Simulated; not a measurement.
Ba4ZrO6: 135Ba nuclear quadrupole resonance

Cell: a computed structure from the Materials Project (it need not be an observed phase), atoms as given.

Space group R-3c:H (No. 167); a = 10.5526, c = 13.0670 Å, γ = 120.00°.

| site | Wyckoff | site symmetry | x | y | z |
| --- | --- | --- | --- | --- | --- |
| Ba1 | 18e | .2 | 0.6974 | 0.6667 | 0.4167 |
| Ba4 | 6a | 32 | 0.0000 | 0.0000 | 0.2500 |
| Zr | 6b | -3. | 0.0000 | 0.0000 | 0.5000 |
| O | 36f | 1 | 0.4877 | 0.6443 | 0.5699 |

One atom of each set is listed; the run and its k-mesh use a cell of 22 atoms with edges of 7.49, 7.49, 7.49 Å.

Computed with an electronic-structure code: DFT, r2SCAN, plane waves and PAW, scalar-relativistic, 500 eV cutoff, Γ-centred 3×3×3 k-points, Fermi–Dirac smearing 0.02 eV.

135Ba: I = 3/2, Q = 153.0 mb (year-2017 value). Static lattice, zero field.

Sites with a gradient: Ba1 (6 atoms; 8 O at 2.85–2.98 Å); Ba4 (2 atoms; 6 O at 2.67 Å).

Question: The simulated spectrum has lines at 24.0, 65.0 MHz. Sort them into the sets that belong together, and say which site each set most likely comes from.

Answer: For I = 3/2 there is one line, ν = (|C_Q|/2)(1 + η²/3)^½. Ba1: 24.0 MHz (|C_Q| = 47.6 MHz, η = 0.23). Ba4: 65.0 MHz (|C_Q| = 130 MHz, η = 0.00).

The sites follow from the calculation. An axis of threefold or higher order runs through Ba4, so V_zz lies along it and η is zero. Like point charges on the first shell alone (each adding as 1/d³) would give the same order.

The largest force is 0.4 eV/Å, so the atoms aren't at the calculated equilibrium and relaxing them would move these values. Without spin–orbit coupling (the program notes it for Ba) the gradients can shift by some per cent, and by up to a factor of two, as the program warns.

Run time: the run behind this (22 atoms in its input) took 74 s of wall time on one thread of Arm Neoverse V1. The command was `dft run input.yaml --threads 1 --pin off --max-ram 2560MiB --backend cpu --events-out ev --progress --plain --runs-dir out`. The host was shared, so the time is rough. The program was a development build.
